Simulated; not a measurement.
# TiRh: moving Ti off its site

TiRh, P4/mmm, a = 2.988 Å, c = 3.350 Å (as given, not relaxed at this level: -3.1 GPa). The structure is a COD entry; whether it is the stable form wasn't checked. The program: r2SCAN, PAW, 500 eV, Γ-centred 16×16×14 mesh on 2 atoms, Gaussian smearing 0.15 eV; no spin polarisation.

```yaml
crystal:
  lattice:
    - [2.98800, 0.00000, 0.00000]
    - [0.00000, 2.98800, 0.00000]
    - [0.00000, 0.00000, 3.35000]
  atoms:
    - { symbol: Ti, position: [0.50000, 0.50000, 0.50000] }
    - { symbol: Rh, position: [0.00000, 0.00000, 0.00000] }
```

Atom 1 (Ti) moves by x along the unit vector (0.000, 1.000, 0.000), with its periodic images; all else is held. y is the free energy of the cell over the start, F the force along the path summed over the moved atoms. Symmetry makes y even in x.

```
  x (Å) y (meV) F (eV/Å)
-0.5000        ?         ?
-0.2500    110.5      0.82
 0.0000      0.0      0.00
 0.1250     29.1     -0.46
 0.1875     64.2     -0.66
 0.3125    166.0     -0.94
 0.3750    227.0     -1.02
 0.4375    295.2     -1.20
```

Fit y = c2 x² + c4 x⁴ to the energies of the other rows, give the force constant, and predict energy and force of the missing row.

Least squares on the rows shown. y = 1865.2 x² − 1706.3 x⁴. The force constant is 2 c2 = 3.73 eV/Å², for the cell as given, at -3.1 GPa (for all images moving together, not for a lone atom). The force −dy/dx at the missing row is 1.01 eV/Å (computed 1.51). At x = -0.5000 the fit asked for gives 359.7 meV. The run gave 379.5 meV, so the fit is 19.8 meV too low, 5.2 % of the span of the series, against an rms of 0.8 meV on the fitted rows. The row lies outside the fitted range. With a term in x⁶ added, a fit to the same known rows predicts 369.4 meV, which recovers part of the miss; the known rows don't hold the rest.

Cost: 8 of the runs behind this (r2SCAN single point; inputs of 2 atoms) took 29 to 84 s of wall time each (median 65 s), on one thread of Arm Neoverse V1 or Arm Neoverse V2. Launch command: `dft run input.yaml --threads 1 --pin off --max-ram 2560MiB --backend cpu --events-out ev --progress --plain --runs-dir out`. The hosts were shared with other jobs. The program was a development build.
